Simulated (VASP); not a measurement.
## GeI2: single point with PBE

The system is GeI2.

```
Ge I
1.0
     4.13000    0.00000    0.00000
    -2.06500    3.57668    0.00000
     0.00000    0.00000    6.79000
Ge I
1 2
Direct
  0.00000 0.00000 0.00000
  0.33333 0.66667 0.25000
  0.66667 0.33333 0.75000
```

* Program: VASP 6.6.1
* Task: single point
* Functional: PBE
* Potentials or basis: VASP PAW PBE potentials, release 64 (Ge_d, I)
* Cutoff: 520 eV
* k mesh: 6 × 6 × 2
* Occupations: gaussian, width 0.1 eV
* Spin: no spin polarisation

The pressure is 4.1 GPa and the largest force is 0.473 eV/Å. The band gap on the k mesh is 1.93 eV, direct.

Forces on the atoms (eV/Å):
```
Ge   0.000  0.000  0.000
I    0.000  0.000  0.473
I    0.000  0.000 -0.473
```

Stress tensor (GPa, compression positive):
```
4.15 0.00 0.00
0.00 4.15 0.00
0.00 0.00 4.03
```

Levels at points of the mesh, in eV from the valence-band top:
```tsv
k point	band 11	band 12	band 13	band 14	band 15	band 16	band 17	band 18
(0.00, 0.00, 0.00)	-1.20	-1.20	-1.17	-1.17	2.15	2.70	2.70	6.46
(0.50, 0.00, 0.00)	-2.85	-2.17	-1.21	-0.73	2.52	3.33	4.53	4.66
(0.00, 0.00, 0.50)	-1.44	-1.07	-1.07	0.00	1.93	2.52	2.52	6.36
(0.50, 0.00, 0.50)	-2.58	-1.79	-1.52	-1.18	3.01	3.21	3.83	4.93
```

It took 15 s on 1 thread of AMD EPYC 9R45 (Zen 5) (shared host), peak memory 0.19 GiB.

Caveat: the k mesh is coarse (spacing up to 0.46 Å⁻¹), so the values aren't converged; spin-orbit coupling is left out, which moves the levels of the heavy elements; the cell's inner coordinates are idealised or old, which leaves forces on the atoms; this functional lacks dispersion, which binds the layers, so the pressure and a relaxed spacing across them are unreliable. A k mesh can miss the band edges.
